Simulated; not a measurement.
## SmS: band structure with LDA

SmS:

```
CELL_PARAMETERS angstrom
0.00000 2.94000 2.94000
2.94000 0.00000 2.94000
2.94000 2.94000 0.00000
ATOMIC_POSITIONS crystal
Sm 0.50000 0.50000 0.50000
S 0.00000 0.00000 0.00000
```

```json
{"Program": "unnamed code", "Task": "band structure", "Functional": "LDA", "Potentials or basis": "built-in PAW", "Cutoff": "420 eV (not typed: the program's choice for these potentials)", "k mesh": "8 × 8 × 8", "Occupations": "fermi-dirac, width 0.05 eV", "Spin": "collinear spin, ferromagnetic start", "Starting moments": "[5.0, 0.0] μB", "Path": "[[\"G\", \"X\", \"W\", \"K\", \"G\", \"L\", \"U\", \"W\", \"L\", \"K\"], [\"U\", \"X\"]]", "Points for each segment of the path": "14"}
```

```yaml
Pressure: -7.0 GPa
Band_gap_on_the_k_mesh: none (metal or under the smearing width)
Net_moment: 5.90 μB per cell
Absolute_moment: 6.02 μB per cell
Site_moments: Sm +5.65; S -0.05 μB
```

Levels at the corners of the path, in eV from the Fermi level:
Spin up:
```tsv
point	band 11	band 12	band 13	band 14	band 15	band 16	band 17
Γ	-0.07	-0.07	0.32	0.32	0.32	0.95	0.95
X	-0.15	-0.14	-0.14	-0.06	0.14	0.14	3.06
W	-0.15	-0.15	-0.10	-0.06	-0.06	1.94	1.94
K	-0.17	-0.14	-0.13	-0.06	-0.01	0.83	3.74
Γ	-0.07	-0.07	0.32	0.32	0.32	0.95	0.95
L	-0.23	-0.11	-0.11	-0.07	-0.05	3.22	3.31
U	-0.17	-0.14	-0.13	-0.06	-0.01	0.83	3.74
W	-0.15	-0.15	-0.10	-0.06	-0.06	1.94	1.94
L	-0.23	-0.11	-0.11	-0.07	-0.05	3.22	3.31
K	-0.17	-0.14	-0.13	-0.06	-0.01	0.83	3.74
U	-0.17	-0.14	-0.13	-0.06	-0.01	0.83	3.74
X	-0.15	-0.14	-0.14	-0.06	0.14	0.14	3.06
```
Spin down:
```
point  band 4  band 5  band 6  band 7  band 8  band 9  band 10  band 11  band 12  band 13
    Γ  -17.52  -13.40   -2.52   -2.52   -2.52    1.54     1.58     1.58     1.58     2.54
    X  -17.68  -13.06   -3.58   -2.83   -2.83   -0.48     3.38     3.48     3.53     3.53
    W  -17.77  -12.75   -3.96   -3.42   -3.42    1.94     1.94     3.48     3.49     3.49
    K  -17.64  -12.77   -3.91   -3.53   -3.31    0.87     3.12     3.37     3.45     3.50
    Γ  -17.52  -13.40   -2.52   -2.52   -2.52    1.54     1.58     1.58     1.58     2.54
    L  -17.56  -12.26   -5.20   -3.78   -3.78    2.52     3.28     3.28     3.52     3.52
    U  -17.64  -12.77   -3.91   -3.53   -3.31    0.87     3.12     3.37     3.45     3.50
    W  -17.77  -12.75   -3.96   -3.42   -3.42    1.94     1.94     3.48     3.49     3.49
    L  -17.56  -12.26   -5.20   -3.78   -3.78    2.52     3.28     3.28     3.52     3.52
    K  -17.64  -12.77   -3.91   -3.53   -3.31    0.87     3.12     3.37     3.45     3.50
    U  -17.64  -12.77   -3.91   -3.53   -3.31    0.87     3.12     3.37     3.45     3.50
    X  -17.68  -13.06   -3.58   -2.83   -2.83   -0.48     3.38     3.48     3.53     3.53
```

Run time: 6.7 s on 2 threads of Arm Neoverse V2, on a shared host, peak memory 0.37 GiB.

Caveat: the magnetic or orbital state may not be the lowest; spin-orbit coupling is left out, which moves the levels of the heavy elements; without U or exact exchange the f levels are misplaced, which can close gaps and shift moments and volumes; the PAW data sets come from PBE, with cores solved anew for the run's functional, which leaves a small shift of forces and pressure. With open d or f shells a metallic result of LDA can be an artefact of self-interaction; +U or a hybrid may open a gap.
